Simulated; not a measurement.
**Cu2O (Cuprite): equation of state with PBE**

**What was measured.**

“Phonons, Nature of Bonding and Their Relation to Anomalous Thermal Expansion Behavior of M2O (M=Au, Ag, Cu)”, 2013, arxiv:1311.4701 quotes, for a bulk crystal of Cu2O: bulk modulus 112 GPa.

The system is Cu2O (Cuprite).

```
Cu O
1.0
     4.26000    0.00000    0.00000
     0.00000    4.26000    0.00000
     0.00000    0.00000    4.26000
Cu O
4 2
Cartesian
  3.1950 1.0650 3.1950
  3.1950 3.1950 1.0650
  1.0650 3.1950 3.1950
  1.0650 1.0650 1.0650
  2.1300 2.1300 2.1300
  0.0000 0.0000 0.0000
```

* Program: an electronic-structure code
* Task: equation of state
* Functional: PBE
* Potentials or basis: built-in PAW small core
* Cutoff: 420 eV
* Density cutoff: 1680 eV
* k mesh: 6 × 6 × 6
* Occupations: fermi-dirac, width 0.05 eV
* Spin: no spin polarisation

```yaml
Equilibrium_volume: 13.24 Å³/atom
Bulk_modulus: 111 GPa
Pressure_derivative_of_the_bulk_modulus: 4.8
```

Energy against volume, from the lowest point:
```csv
volume (Å³/atom),energy (meV/atom)
12.112,39.25
12.369,22.32
12.627,10.49
12.885,3.19
13.142,0.00
13.400,0.44
13.658,4.09
```

All runs of the series together: 22 s on 2 threads of Arm Neoverse V1, on a shared host.

Against the measured bulk modulus of Cu2O, 112 GPa (quoted in “Phonons, Nature of Bonding and Their Relation to Anomalous Thermal Expansion Behavior of M2O (M=Au, Ag, Cu)”, 2013, arxiv:1311.4701), the calculated 111 GPa is off by -0.7 %. The fit is for a static lattice scaled at fixed shape and fixed fractional positions.

Caveat: the run has no spin polarisation. PBE usually gives volumes a little too large and moduli too small.
